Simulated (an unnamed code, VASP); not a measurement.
Given: the input of a run of the unnamed code on TaS2.

input.yaml

```yaml
crystal:
  lattice:
    - [3.35, 0.0, 0.0]
    - [-1.675, 2.9011851027, 0.0]
    - [0.0, 0.0, 5.86]
  atoms:
    - { symbol: Ta, position: [0.0, 0.0, 0.0] }
    - { symbol: S, position: [0.6666666667, 0.3333333333, 0.75] }
    - { symbol: S, position: [0.3333333333, 0.6666666667, 0.25] }
hamiltonian:
  xc: lda
  pseudopotentials: { kind: paw }
kpoints:
  mp_grid: { grid: [9, 9, 5] }
scf:
  occupations: { method: gaussian, width: 0.05 }
output:
  forces: true
  stress: true
  eigenvalues: true
```

Potentials or basis: unnamed-code PAW.

The run is started by

```sh
$ dft run input.yaml --threads 2 --pin off --max-ram 5632MiB --backend cpu --events-out ev --progress --plain --runs-dir out
```

Question: Set up the same calculation for VASP 6.6.1. Potentials there: VASP PAW LDA potentials, release 64 (Ta_pv, S).

Answer: As run (the cutoff follows the program's own potentials):

run.py

```python
from ase.calculators.vasp import Vasp
from ase.dft.bandgap import bandgap
from ase.spacegroup import crystal

atoms = crystal(
    ['Ta', 'S'],
    basis=[[0.0, 0.0, 0.0], [0.6666666667, 0.3333333333, 0.75]],
    spacegroup=164,
    setting=1,
    cellpar=[3.35, 3.35, 5.86, 90.0, 90.0, 120.0],
    primitive_cell=True,
)
calc = Vasp(
    directory='calc',
    xc='lda',
    pp='LDA',
    setups='recommended',
    prec='Accurate',
    encut=520,
    ediff=1e-07,
    ismear=0,
    sigma=0.05,
    lreal=False,
    lasph=True,
    nelm=100,
    algo='Fast',
    isif=2,
    lwave=False,
    lcharg=False,
    kpts=[9, 9, 5],
    gamma=True,
)
atoms.calc = calc

print('energy (eV):', atoms.get_potential_energy())
print('free energy (eV):', atoms.get_potential_energy(force_consistent=True))
print('forces (eV/A):')
print(atoms.get_forces())
print('stress (eV/A^3, Voigt):', atoms.get_stress())
print('Fermi level (eV):', calc.get_fermi_level())
gap, top, bottom = bandgap(calc)
print('band gap (eV):', gap, 'from (spin, k, band)', top, 'to', bottom)
```

Potentials or basis: VASP PAW LDA potentials, release 64 (Ta_pv, S).

Command:

```console
$ python run.py
```

Both were run:

|  | VASP | unnamed code | unnamed code less VASP |
| --- | --- | --- | --- |
| gap on the k mesh at the Fermi level (eV) | none | none | - |
| pressure (GPa) | 1.7 | 1.4 | -0.31 |
| largest component of the traceless stress (GPa) | 3.44 | 3.41 | -0.030 |
| rms of the force components (eV/Å) | 0.391 | 0.369 | -0.0223 |

Atom by atom the forces differ by 0.022 eV/Å (rms over components). A gap of «none» marks a metal or a gap that the smearing closes. The two sets of potentials don't hold the same shells in valence.

Caveats: the PAW data sets come from PBE, with cores solved anew for the run's functional, which leaves a small shift of forces and pressure (unnamed code). The runs have no spin-orbit coupling, so splittings on Ta are missing.

How long it took:

- unnamed code: 1.6 s of wall time on 2 threads of an Intel Xeon at 2.7 GHz, started by `dft run input.yaml --threads 2 --pin off --max-ram 5632MiB --backend cpu --events-out ev --progress --plain --runs-dir out`.

Each time is that of a single run on a shared host, so it is rough. A run may also have computed things that aren't shown. The unnamed code was a development build.
